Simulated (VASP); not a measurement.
The system is ScPt.

```xyz
2
Lattice="3.2894 0.0000 0.0000 0.0000 3.2894 0.0000 0.0000 0.0000 3.2894" Properties=species:S:1:pos:R:3 pbc="T T T"
Sc    1.6447    1.6447    1.6447
Pt    0.0000    0.0000    0.0000
```

The cell comes from a database or a generator and needn't be the stable form of this composition.

```yaml
Program: VASP 6.6.1
Task: relaxation of cell and atoms
Functional: PBEsol
Potentials_or_basis: VASP PAW PBE potentials, release 64 (Sc_sv, Pt)
Cutoff: 300 eV
k_mesh: 12 × 12 × 12
Occupations: gaussian, width 0.1 eV
Spin: no spin polarisation
```

At the start: pressure -4.1 GPa; volume 17.80 Å³/atom.

Task: Where does the relaxation end?

Result: Over 3 steps the energy falls by 6.7 meV/atom and the volume is 17.29 Å³/atom (-2.8 %); space group Pm-3m (No. 221, to 0.05 Å).

The path:
```tsv
step	energy change (eV)	largest force (eV/Å)	pressure (GPa)	volume (Å³)
1	0.0000	0.0000	-4.13	35.59
2	0.0114	0.0000	6.35	33.28
3	-0.0135	0.0000	-0.04	34.59
```

Final structure:
```
Sc Pt
1.0
     3.25811    0.00000    0.00000
     0.00000    3.25811    0.00000
     0.00000    0.00000    3.25811
Sc Pt
1 1
Direct
  0.50000 0.50000 0.50000
  0.00000 0.00000 0.00000
```

Caveat: the PAW data sets were made with another functional, which shifts forces and pressure a little.

Time and hardware: the PBEsol cell relaxation behind this (2 atoms in its input) took 30 s (wall time) on one MPI rank of AMD EPYC 9R14 (Zen 4). Launch command: `mpirun -np 1 vasp_std > vasp.out`. The host was shared with other jobs.
